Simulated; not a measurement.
**In2Sb: pressure against volume**

In2Sb, P6_3/mmc, a = 5.447 Å, c = 6.560 Å. The structure is a Materials Project entry; whether it is the stable form wasn't checked. The program: PBE, PAW, 420 eV, Γ-centred 12×12×6 mesh on 6 atoms, Gaussian smearing 0.10 eV; no spin polarisation. Shape and atoms are relaxed at each volume; pressure is positive in compression.

```
V (Å³/atom) P (GPa)
     24.720        ?
     25.563     4.57
     26.405     2.75
     27.248     1.23
     28.091    -0.04
     28.934    -1.10
     29.776    -2.00
     30.900    -2.94
```

**Question.** Take V0 = 28.091 Å³/atom, count pressures from its P0 = -0.04 GPa, fit the third-order Birch–Murnaghan form to the other rows, and predict the missing pressure.

**Answer.** With the Eulerian strain f = ½[(V0/V)^(2/3) − 1] and y = (P − P0)/[3f(1 + 2f)^(5/2)], the form is the line y = B0 + 1.5 B0 (B0′ − 4) f. Rows (f, y): 0.03244, 40.5; 0.02106, 39.8; 0.01026, 39.2; -0.00976, 38.0; -0.01905, 37.8; -0.03078, 36.8. Means f = 0.0006950, y = 38.683; Σ(Δf)² = 0.003004, ΣΔfΔy = 0.1692; the slope is their ratio. y = 38.64 + 56.33 f GPa, so B0 = 38.6 GPa and B0′ = 4 + 2 × (56.33)/(3 × 38.64) = 4.97. At V = 24.720, f = 0.04448, y = 41.15 and P = 6.75 GPa. The run gave 6.78 GPa, so the fit is 0.03 GPa too low, a small miss on the scale of the series.

Wall time of the runs with 6 atoms in the input, where recorded: PBE fixed-volume relaxation (7 runs), 51 s to 1.8 min each; PBE cell relaxation, 1.8 min. They ran on one thread of Intel Xeon 6975P-C (Granite Rapids). This isn't a like-for-like benchmark. The hosts were shared, and the program was a development build.
